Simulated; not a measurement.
**HgTe: stiffness from a series of strains**

```
CELL_PARAMETERS angstrom
0.00000 3.22350 3.22350
3.22350 0.00000 3.22350
3.22350 3.22350 0.00000
ATOMIC_POSITIONS crystal
Hg 0.00000 0.00000 0.00000
Te 0.75000 0.75000 0.75000
```

Atoms are numbered in the order listed.

The cell is COD entry 1539232, as deposited and not checked against the literature; nothing was relaxed.

No spin–orbit coupling, which matters for the heavy atoms here.

These are results of an electronic-structure code, DFT, PBEsol, all-electron LAPW, scalar-relativistic, not measurements.

Settings: a Γ-centred 9×9×9 k mesh, Fermi–Dirac smearing of 0.05 eV, basis error target 0.5 meV/atom, no spin polarisation.

The strain is applied along the Cartesian axes of the cell as listed (the other components stay zero). Fractional coordinates are held (clamped ions).

σ is the change of stress from the unstrained cell, whose pressure is 1.33 GPa (positive in compression); in σ tension is positive, so slopes are stress–strain coefficients at that pressure. In a metal the k mesh adds noise.

Only quantities that a quadratic follows smoothly over the whole series are listed; rougher ones are left out.

```
εxx = εyy  σzz (GPa)  σxx (GPa)
  -0.0200      -1.99      -2.27
   0.0000       0.00       0.00
   0.0100       0.83       0.98
   0.0200       1.55       1.86
```

(1) Fit the series and read off the stiffness at zero strain.

(2) One run, at εxx = εyy = -0.0100, is withheld. Predict its row.

Results:

(1) Least-squares fits y = p0 + p1 x + p2 x² to the rows give σzz (GPa): p1 = 88.5, p2 = -550; σxx (GPa): p1 = 103, p2 = -510. So 2 C12 = 88 GPa and C11 + C12 = 103 GPa.

(2) The fits give -0.94, -1.08; the run gave -0.94, -1.08.

Timing: 5 timed runs behind this (inputs of 2 atoms) took 41 to 82 s of wall time each (median 47 s), on one thread of Arm Neoverse V1 or Intel Xeon 6975P-C (Granite Rapids). Launch command: `dft run input.yaml --threads 1 --pin off --max-ram 3072MiB --backend cpu --events-out ev --progress --plain --runs-dir out`. The hosts were shared, so the times are rough. The program was a development build.
